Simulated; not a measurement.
# Elastic constants of BePd at 8 GPa (stress–strain coefficients): input and output

Computed with an electronic-structure code, DFT PBEsol, scalar-relativistic, plane waves, PAW.

Launched with:
```bash
dft run input.yaml --threads 1 --pin off --max-ram 3072MiB --backend cpu --events-out ev --progress --plain --runs-dir out
```

Input (bare energies are in eV):
```yaml
crystal:
  lattice:
    - [2.7631085128, 0.0, 0.0]
    - [0.0, 2.7631085128, 0.0]
    - [0.0, 0.0, 2.7631085128]
  atoms:
    - { symbol: Be, position: [0.0, 0.0, 0.0] }
    - { symbol: Pd, position: [0.5, 0.5, 0.5] }
basis:
  ecutwfc: 420
kpoints:
  mp_grid: { grid: [16, 16, 16] }
hamiltonian:
  xc: pbesol
scf:
  occupations: { method: fermi_dirac, width: 0.15 }
output:
  forces: true
  stress: true
  eigenvalues: true
elastic:
  mode: relaxed_ion
  amplitude: 0.005
```

From the output:
```
--- Elastic constants: 2 strain directions × 4 members + reference (group order 48) ---
  dense FFT box of the reference and of every strained cell: 20×20×20
  strains applied: 11, 23; error gains: componentwise 1.00 (the most a stress slope's error grows in a printed constant), spectral 1.73 (1 for all six strains in a standard setting)
  C = ∂σ_k/∂η_j (tension-positive GPa; Voigt order 11 22 33 23 13 12):
       292.692    192.915    192.915     -0.000     -0.000     -0.000
       192.915    292.692    192.915     -0.000     -0.000     -0.000
       192.915    192.915    292.692     -0.000     -0.000     -0.000
        -0.000     -0.000      0.000    100.464      0.000      0.000
         0.000      0.000     -0.000      0.000    100.464      0.000
        -0.000      0.000     -0.000      0.000      0.000    100.464
  reference stress σ⁰ (GPa):     -7.994     -7.994     -7.994     -0.000      0.000     -0.000
  C* (energy form; C + prestress term) asymmetry max|C*_kj − C*_jk| = 8.527e-14 GPa — a small one proves nothing (zero by symmetry where the batch's group is 432, −43m or m−3m); a large one is finite-difference/SCF noise where every solve ...
  moduli (Voigt/Reuss/Hill, GPa): K = 226.17/226.17/226.17   G = 80.23/71.48/75.86   E = 204.68   ν = 0.349
  mechanically stable: yes (min eigenvalue of sym C = 99.78 GPa)
  strain η (Voigt 11):  stress-route row diagonal C_11 = 292.69 GPa, energy-path curvature d²(F+E_count+ΔE)/dδ²/Ω₀ = 292.69 GPa
    cells at ±δ against ±2δ: C11 293.29 and 295.08 GPa, apart by 0.61 % of the column's largest entry
         δ    σ_11 (GPa) F (eV) n_scf n_hpsi n_pw
    -1.000e-2     -11.1616       -6998.2405458       8  109374    432   relax 0 steps, max|allowed force component| 3.25e-30 eV/Å
    -5.000e-3      -9.5144       -6998.2473441       5  100284    437   relax 0 steps, max|allowed force component| 3.16e-30 eV/Å
     5.000e-3      -6.5815       -6998.2578928       5   99762    437   relax 0 steps, max|allowed force component| 7.55e-29 eV/Å
     1.000e-2      -5.2600       -6998.2617854       6   92803    437   relax 0 steps, max|allowed force component| 3.30e-30 eV/Å
  strain η (Voigt 23):  stress-route row diagonal C_44 = 100.46 GPa, energy-path curvature d²(F+E_count+ΔE)/dδ²/Ω₀ = 104.47 GPa
    cells at ±δ against ±2δ: C44 100.46 and 100.47 GPa, apart by 0.00 % of the column's largest entry
         δ    σ_23 (GPa) F (eV) n_scf n_hpsi n_pw
    -1.000e-2      -1.0047       -6998.2524136       8  178890    437   relax 0 steps, max|allowed force component| 6.21e-30 eV/Å
    -5.000e-3      -0.5023       -6998.2529284       4  134564    437   relax 0 steps, max|allowed force component| 2.56e-29 eV/Å
     5.000e-3       0.5023       -6998.2529284       4  131459    437   relax 0 steps, max|allowed force component| 5.09e-29 eV/Å
     1.000e-2       1.0047       -6998.2524136       6  142183    437   relax 0 steps, max|allowed force component| 2.52e-29 eV/Å
```

Time: 74 s on 1 thread of Arm Neoverse V1, with other jobs on the host, peak memory 0.46 GiB.

In a metal, frequencies and elastic constants depend on the k mesh and the smearing, soft modes and shear constants most. Other phases may be more stable at this pressure.